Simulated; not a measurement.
Wanted: the native input for a run.

```yaml
Task: single point
Functional: PBE
Potentials_or_basis: built-in PAW
Cutoff: "420 eV (not typed: the program's choice for these potentials)"
k_mesh: 11 × 11 × 11
Occupations: gaussian, width 0.026 eV
Spin: collinear spin, ferromagnetic start
Starting_moments: "[1.0, 0.0, 0.0] μB"
```

NiO2:

```xyz
3
Lattice="1.4021 0.8095 6.9743 -1.4021 0.8095 6.9743 0.0000 -1.6190 6.9743" Properties=species:S:1:pos:R:3 pbc="T T T"
Ni    0.0000    0.0000    0.0000
O     0.0000    0.0000    7.9254
O     0.0000    0.0000   12.9975
```

The cell comes from a database or a generator and needn't be the stable form of this composition.

One way to write it, as run:

input.yaml

```yaml
crystal:
  lattice:
    - [1.4021288975, 0.8095194964, 6.9742947559]
    - [-1.4021288975, 0.8095194964, 6.9742947559]
    - [0.0, -1.6190389928, 6.9742947559]
  atoms:
    - { symbol: Ni, position: [0.0, 0.0, 0.0], spin: 1.0 }
    - { symbol: O, position: [0.378789, 0.378789, 0.378789] }
    - { symbol: O, position: [0.621211, 0.621211, 0.621211] }
hamiltonian:
  xc: pbe
  pseudopotentials: { kind: paw }
magnetization:
  spin_polarized: true
kpoints:
  mp_grid: { grid: [11, 11, 11] }
scf:
  occupations: { method: gaussian, width: 0.026 }
output:
  forces: true
  stress: true
  eigenvalues: true
```

Potentials or basis: built-in PAW.

Command:

```sh
$ dft run input.yaml --threads 2 --pin off --max-ram 5632MiB --backend cpu --events-out ev --progress --plain --runs-dir out
```

Results of the run:

```json
{"Pressure": "0.9 GPa", "Largest force": "0.029 eV/Å", "Band gap on the k mesh": "1.32 eV, indirect (least direct gap 1.58 eV)", "Net moment": "0.00 μB per cell", "Absolute moment": "0.00 μB per cell"}
```

Caveat: odd divisions of the mesh miss points on the zone boundary, where band edges often lie, so the gap on the mesh can be too wide; the pressure holds a Pulay correction of +0.6 GPa for the finite cutoff; the starting moments weren't kept.

It took 29 s on 2 threads of Intel(R) Xeon(R) Processor @ 2.50GHz (Skylake/Cascade Lake), on a shared host, peak memory 0.51 GiB.
